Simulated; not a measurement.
Level of theory: DFT PBE, scalar-relativistic, plane waves, PAW. Settings: cutoff 420 eV, Γ-centred meshes spaced at most about 0.3 Å⁻¹, and about 0.25 Å⁻¹ or finer for metals (2π included), Gaussian smearing. No spin polarisation.

Temperature and zero-point effects are left out.

Two forms of Ti3AlC2 were relaxed alike.

1.

```xyz
6
Lattice="2.3589 1.3619 5.1096 -2.3589 1.3619 5.1096 0.0000 -2.7238 5.1096" Properties=species:S:1:pos:R:3 pbc="T T T"
Ti    0.0000    1.3619    5.1096
Ti   -1.1795   -0.6810    5.1096
Ti    1.1795   -0.6810    5.1096
Al    0.0000    0.0000    7.6643
C     0.0000    0.0000   14.6354
C     0.0000    0.0000    0.6933
```

2.

```xyz
6
Lattice="4.7614 0.0000 0.0000 -2.3807 4.1235 0.0000 0.0000 0.0000 5.0202" Properties=species:S:1:pos:R:3 pbc="T T T"
Ti    2.3807    0.0000    2.5101
Ti   -1.1904    2.0618    2.5101
Ti    1.1904    2.0618    2.5101
Al    0.0000    0.0000    0.0000
C     0.0000    0.0000    1.8208
C     0.0000    0.0000    3.1994
```

**Question.** Which form is favoured at zero pressure, and by what margin per atom?

**Answer.** Cell 2 is lower, by 154 meV/atom. Cell 1 has space group R-3m (No. 166), 16.4 Å³/atom and no gap on its mesh; cell 2 has space group P6/mmm (No. 191), 16.4 Å³/atom and no gap. Counting C atoms around Al and Ti (those within 1.25 times the shortest such distance or 1.15 times the sum of covalent radii; the shortest distance is added where it is long for a bond), cell 1 has Ti 4, Al 6 from 3.3 Å and cell 2 has Ti 4, Al 2. Cell 1 and cell 2 both hold C–C pairs. Even the lower one lies +0.74 eV/atom against the reference forms of the elements (uncorrected), so neither is stable at this level. In cell 1, around Ti lie 4 Ti at 2.36 Å, 4 C at 2.46 Å and 2 Al at 2.90 Å; Al is surrounded by 6 Ti at 2.90 Å and 6 C at 3.30 Å; C has 1 C at 1.39 Å, 6 Ti at 2.46 Å and 3 Al at 3.30 Å. In cell 2, Ti has 4 Ti at 2.38 Å and 4 C at 2.48 Å; Al is surrounded by 2 C at 1.82 Å; around C lie 1 C at 1.38 Å, 1 Al at 1.82 Å and 6 Ti at 2.48 Å. Both come from invented guesses. The lowest form computed isn't among them: it has the MAX phase (312) type, space group P6_3/mmc (No. 194), 12.8 Å³/atom, is reached from a cell as deposited in COD and lies 1.52 eV/atom below the best shown.

Cells relaxed within their symmetry can be saddle points. Some structure types and database cells were kept out of the candidates from the start, so a known form may be missing.

Cell 2's advantage over cell 1 probably comes from how aluminium is bonded. The volumes per atom are equal and the C–C pairs and titanium surroundings nearly so, but in cell 2 the pairs are capped by Al at 1.82 Å, a short, polar covalent contact. In cell 1 aluminium has only Ti neighbours at bonding distance, its carbon contacts at 3.30 Å being too long to count as bonds. The gain from Al–C bonding thus seems to outweigh the loss of Al–Ti bonding.

Both cells share a costlier flaw. Carbon is tied up in C–C pairs, and the Ti–Ti contacts are far shorter than in titanium metal. The MAX phase instead has isolated carbon in Ti octahedra, which favours strong Ti d–C p bonding, with aluminium layers bound to titanium. This accounts naturally for its much lower energy and denser packing, and agrees with the known structure of Ti3AlC2. The preference for cell 2 therefore ranks two unfavourable arrangements and does not indicate that Al–C bonding is preferred in the actual compound.
